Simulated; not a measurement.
The cell is COD entry 4343902, as deposited and not checked against the literature; nothing was relaxed.

LaI: DFT, PBE, all-electron PAW with datasets made for the crystal, scalar-relativistic.

```yaml
crystal:
  lattice:
    - [3.9292012919, 0.0, 0.0]
    - [-1.9646006459, 3.4027881353, 0.0]
    - [0.0, 0.0, 9.712]
  atoms:
    - { symbol: La, position: [0.0, 0.0, 0.0] }
    - { symbol: La, position: [0.0, 0.0, 0.5] }
    - { symbol: I, position: [0.3333333333, 0.6666666667, 0.25] }
    - { symbol: I, position: [0.6666666667, 0.3333333333, 0.75] }
kpoints:
  mp_grid: { grid: [9, 9, 3] }
  band_path:
    path:
      - [0.0, 0.0, 0.0]
      - [0.5, 0.0, 0.0]
      - [0.3333333333, 0.3333333333, 0.0]
      - [0.0, 0.0, 0.0]
      - [0.0, 0.0, 0.5]
      - [0.5, 0.0, 0.5]
      - [0.3333333333, 0.3333333333, 0.5]
      - [0.0, 0.0, 0.5]
      - [0.5, 0.0, 0.5]
    npoints: 8
scf:
  occupations: { method: fermi_dirac, width: 0.03 }
hamiltonian:
  xc: pbe
  pseudopotentials: { kind: all_electron, datasets: crystal }
output:
  forces: true
  stress: true
  eigenvalues: true
  efg: { contact_densities: true }
```

Output:

```
hamiltonian.pseudopotentials.datasets: crystal makes datasets for this crystal and solves the spheres of its atoms anew in each pass: cutoff 260.0 eV, the density's 1040.0 eV; for an error of 0.50 meV an atom under PBE, 2.0 meV for the cell; an energy difference from a run of another recipe may be off by several times the error for the cell, under r2SCAN by more, where some 0.1 meV an atom stays at smaller errors; I in spheres of 1.376 Å, 7 of its electrons in bands, 10 on its site; La in spheres of 1.376 Å, 11 of its electrons in bands; only band paths and densities of states list, in semicore columns, the levels of the semicore shells that are solved separately: 4d of I
band count auto-derived: 43 (N_el = 36.0; filled up to band 18; 22 by the electrons, moments and atoms)
I, La: output.efg is read without spin–orbit coupling, which moves field gradients at and beside such atoms by some per cent and up to a factor of two; PAW files take it under magnetization.noncollinear and magnetization.spin_orbit
Engine: dft
Pseudopotentials: kind: all_electron
Pseudopotential: La, paw, valence charge 11, recommended cutoff 260 eV (normal), Koelling and Harmon's equation, gaussian nucleus
Pseudopotential: I, paw, valence charge 17, recommended cutoff 260 eV (normal), Koelling and Harmon's equation, gaussian nucleus
Functional definition: PBE
  parameter kappa = 0.804
  parameter beta = 0.06672455060314922
  exchange = pbe_x(kappa = kappa, mu = beta*pi^2/3)
  correlation = pbe_c(beta = beta)
Crystal: 4 atoms, lattice volume = 129.852 Å³
Basis set: ecut = 260 eV, 1225 PW (Γ), exchange–correlation on 48×48×108 points (8 copies of the dense FFT grid, shifted against one another)
Bands: 43, of which v1, the nominal top of the filled ones, is band 18 counted from 1 (17 counted from 0)
Symmetry: 24 space group operations
Space group: P63/mmc (ITA 194), of the structure as read, at distance tolerance 5.1e-5 Å
k-points: 24 of 243
Non-local potential: La, projectors of the file, l = 0: 2, l = 1: 2, l = 2: 1, l = 3: 2
Non-local potential: I, projectors of the file, l = 0: 1, l = 1: 1
PAW form: soft (Blöchl's): semilocal exchange-correlation on the pseudo side does not see the compensation charge
PAW one-centre angular grid: La, 590 points (default); XC on its mesh's 1849 points in the sphere
PAW one-centre angular grid: I, 110 points (default); XC on its mesh's 1859 points in the sphere
Initial density: superposition of atomic densities (neutral atoms: chi_scale 0, normalization atom)
Initial wavefunctions: pseudopotential atomic-orbital guess
Functional: x = pbe(κ = 0.804, μ = 0.2195149727645171), c = pbe(β = 0.06672455060314922)
iter 1 solved again at ethr=4.23e-3 eV; its pass at ethr=1.00e-1 eV (dr2=1.52e0 eV) is discarded
SCF iter   1: F=—  HF=-849505.035007 eV  |F-HF|=—  |Δ(HF+E_count)|=         —  Δρ=1.90e-2  dr2=1.78e0  ethr=4.23e-3  ⟨swp⟩=4.0  Hψ=6883  notcnv=0
preconditioner: auto → Kerker (q_TF=auto, 2.203 Å⁻¹)  [metal: Δε(μ)=0.010 eV  Ē_g=11.858 eV  σ=0.030 eV  W_gap=0.09  n_scr=24 (ndim 8)  ℏωp=18.4 eV  f_vac=0.000  D(μ)=3.01/eV (n_scr^D=24)]
SCF iter   2: F=—  HF=-849504.699758 eV  |F-HF|=—  |Δ(HF+E_count)|=   3.35e-1  Δρ=1.19e-2  dr2=7.18e-1  ethr=4.23e-3  ⟨swp⟩=2.0  Hψ=2065  notcnv=0
SCF iter   3: F=—  HF=-849504.499529 eV  |F-HF|=—  |Δ(HF+E_count)|=   2.00e-1  Δρ=4.53e-3  dr2=8.71e-2  ethr=2.00e-3  ⟨swp⟩=3.4  Hψ=3007  notcnv=0  defer=3
SCF iter   4: F=—  HF=-849504.470676 eV  |F-HF|=—  |Δ(HF+E_count)|=   2.89e-2  Δρ=1.62e-3  dr2=9.88e-3  ethr=2.42e-4  ⟨swp⟩=3.7  Hψ=2360  notcnv=0  defer=3
iter 5 solved again at ethr=5.12e-7 eV; its pass at ethr=2.74e-5 eV (dr2=1.84e-4 eV) is discarded
SCF iter   5: F=—  HF=-849504.469075 eV  |F-HF|=—  |Δ(HF+E_count)|=   1.60e-3  Δρ=4.20e-4  dr2=1.95e-4  ethr=5.12e-7  ⟨swp⟩=3.2  Hψ=4647  notcnv=0  defer=3
SCF iter   6: F=—  HF=-849504.469155 eV  |F-HF|=—  |Δ(HF+E_count)|=   7.94e-5  Δρ=1.31e-4  dr2=2.41e-5  ethr=5.12e-7  ⟨swp⟩=3.1  Hψ=1538  notcnv=0  defer=3
SCF iter   7: F=—  HF=-849504.469168 eV  |F-HF|=—  |Δ(HF+E_count)|=   1.36e-5  Δρ=4.71e-5  dr2=2.96e-6  ethr=6.68e-8  ⟨swp⟩=3.1  Hψ=1741  notcnv=0  defer=3
SCF iter   8: F=—  HF=-849504.469169 eV  |F-HF|=—  |Δ(HF+E_count)|=   1.78e-7  Δρ=1.76e-5  dr2=5.05e-7  ethr=8.21e-9  ⟨swp⟩=2.5  Hψ=1497  notcnv=0  defer=3
SCF iter   9: F=-849504.469169 eV  HF=-849504.469169 eV  |F-HF|=1.49e-8  |Δ(HF+E_count)|=   6.57e-8  Δρ=4.81e-6  dr2=2.90e-8  ethr=1.40e-9  ⟨swp⟩=3.2  Hψ=1859  notcnv=0  defer=2
SCF 1 converged in 9 iterations: F = -849504.469171 eV  dr2 = 2.90e-8
  Residual-converged pass: ⟨swp⟩=4.4  Hψ=2274  notcnv=0  max |occ|·‖R‖ = 5.9e-6 eV (tolerance 6.7e-6 eV)  dr2=3.01e-8  dr2_onsite=5.23e-8  max |Δocc| = 1.3e-9
  greatest PAW one-centre occupation: 0.967 electrons in one spin orbital (limit 2), on the La atom at site 1 (counted from 0), in its partial waves of l = 0
NSCF: frozen V_eff on 65 k-points
SCF converged after 9 iterations
Free energy (F): -849504.469171 eV
Harris-Foulkes:  -849504.469171 eV  (|F-HF|=1.49e-8)
Internal energy: -849504.461010 eV  (E = F + TS)
E sigma→0 (E₀):  -849504.465090 eV
Entropy (-TS):   -0.008161 eV (-2.040 meV/atom)
Past the cutoff: the bands carry plane waves up to 1.75 times it, of which those up to 1.5 times it add -0.000127 eV an atom, each by itself; the spheres take 0.000070 eV an atom off the energy for waves past 1.75 times it
By the cutoff:   a pressure is off by up to 0.005 GPa (1.2 times the spheres' own share and the shells' term, over an atom's volume, and 0.004 GPa: a bound that held against runs at twice the plane waves)
Past the cutoffs: a stress includes 0.0006 GPa for waves and charges beyond them, in addition to the slope of what the spheres take
In the spheres:  the bands' charges fall short by 5.7e-6 e at most (sound up to 1e-3), those of shells solved beside the bands by 1.7e-7 e (sound up to 5e-4)
Fermi energy:    15.054772 eV
--- Per-component energies (eV) ---
  The terms above E_closure are by the made datasets' own strengths, without shells solved beside the bands.
--- Forces (eV/Å), atoms counted from 1 ---
  atom   1  La     0.00000000     0.00000000    -0.00000000
  atom   2  La     0.00000000    -0.00000000     0.00000000
  atom   3  I      0.00000000    -0.00000000     0.00000000
  atom   4  I     -0.00000000     0.00000000     0.00000000
  max |Σ_I F_I| component: 4.63e-18 eV/Å
--- Stress (GPa, compression-positive) ---
        1.359847       0.000000       0.000000
        0.000000       1.359847       0.000000
        0.000000       0.000000       0.725803
  P = ⅓ Tr σ = 1.1485 GPa (11.485 kbar)
  It holds what live shells' own plane waves past their cutoff add
--- PAW observables at the nuclei: V_zz in 10²¹ V/m², potentials from the cell's mean, atoms counted from 1 ---
  atom   1  La V_zz =    -0.187326   η = 0.0000   by run symmetry: allowed
            electrostatic potential = -9876.544448 V   contact ρ = 2246635.635179 e/Å³
  atom   2  La V_zz =    -0.187326   η = 0.0000   by run symmetry: allowed
            electrostatic potential = -9876.544448 V   contact ρ = 2246635.635179 e/Å³
  atom   3  I  V_zz =   +13.675105   η = 0.0000   by run symmetry: allowed
            electrostatic potential = -8892.193706 V   contact ρ = 1603729.701885 e/Å³
  atom   4  I  V_zz =   +13.675105   η = 0.0000   by run symmetry: allowed
            electrostatic potential = -8892.193706 V   contact ρ = 1603729.701885 e/Å³
--- Band table (eV; the first three rows and the last of 24) ---
  k-point 0: bands = ["-18.3647", "-18.3594", "-2.8914", "-2.3217", "-1.6837", "-1.6837", "-1.6732", "-1.6732", "-0.2228", "0.7518", "8.7156", "10.3011", "11.4900", "11.4900", "11.9103", "11.9103", "13.0189", "14.8698", "15.6948", "15.7577", "15.7577", "16.0171", "16.0546", "16.2163", "16.2163", "16.2807", "16.2807", "16.2970", "16.2970", "16.4272", "16.4334", "16.4458", "16.4458", "16.6224", "16.6224", "16.6938", "16.6942", "17.5775", "17.5775"]
  k-point 1: bands = ["-18.3633", "-18.3607", "-2.7762", "-2.4992", "-1.6810", "-1.6810", "-1.6758", "-1.6758", "0.0485", "0.5273", "9.0453", "9.8079", "11.5839", "11.5839", "11.7924", "11.7924", "13.4807", "14.3124", "15.8938", "15.9086", "15.9086", "15.9878", "16.1169", "16.1169", "16.1775", "16.3011", "16.3011", "16.3039", "16.3039", "16.3709", "16.5444", "16.5444", "16.6381", "16.6381", "16.6939", "16.6941", "16.9026", "17.5150", "17.5150"]
  k-point 2: bands = ["-18.3555", "-18.3505", "-2.8334", "-2.3013", "-1.8273", "-1.7714", "-1.7053", "-1.6937", "-0.0874", "0.7270", "8.8958", "10.1761", "11.1029", "11.2779", "11.4070", "11.7885", "13.2808", "14.9999", "15.4544", "15.5716", "15.8863", "15.8967", "16.1780", "16.2118", "16.2275", "16.2567", "16.2724", "16.3706", "16.4368", "16.4386", "16.4407", "16.4647", "16.5860", "16.6408", "16.7903", "16.9277", "17.1073", "17.4841", "17.5771"]
  k-point 23: bands = ["-18.2750", "-18.2731", "-2.3264", "-2.3264", "-2.2238", "-2.2238", "-2.2130", "-2.1517", "0.6877", "0.6877", "9.1634", "9.1634", "9.2574", "9.7552", "10.0056", "10.0056", "15.0533", "15.0533", "15.6411", "15.6411", "15.9674", "15.9674", "16.0713", "16.0921", "16.3949", "16.4152", "16.4152", "16.4479", "16.4873", "16.4873", "16.5798", "16.5809", "16.8537", "16.8537", "17.3694", "17.4299", "17.4299", "17.9174", "19.4337"]
```

The run behind this (4 atoms in its input) took 67 s of wall time on one thread (processor not recorded). The program was a development build.
